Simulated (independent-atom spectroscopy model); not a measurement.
## Microprobe k-ratios of Mg₂PN₃

Material: Mg₂PN₃, density 3.098 g/cm³ (from a cell in the Crystallography Open Database). k-ratios are calculated against notional pure-element standards by Monte Carlo with 8000 tracks; absorption is included, secondary fluorescence is not, and H to Be give no line. Absorption of lines under 1 keV comes from tables that are poor there, so their k-ratios are uncertain by tens of per cent; lines near an edge of the matrix are ill-defined too.

Input settings:

```yaml
task: "epma"
elements: ["Mg", "P", "N"]
counts: [2, 1, 3]
density: 3.098   # g/cm^3
beam_energy: 20.0   # keV
take_off_angle: 40   # deg
```

Beam 20 keV at normal incidence, take-off angle 40°.

| line | mass share (%) | k-ratio | k / mass fraction | escaping fraction | mean depth (nm) |
| --- | --- | --- | --- | --- | --- |
| Mg Kα | 40.0 | 0.303 | 0.76 | 0.61 | 1100 |
| P Kα | 25.5 | 0.174 | 0.68 | 0.64 | 1000 |
| N Kα | 34.5 | 0.0773 | 0.22 | 0.09 | 1100 |

Run: 0.82 s of CPU time on 1 thread of Intel(R) Xeon(R) Processor @ 2.60GHz (shared host), peak memory 0.87 GiB. The time includes the standards where they had not yet been cached.
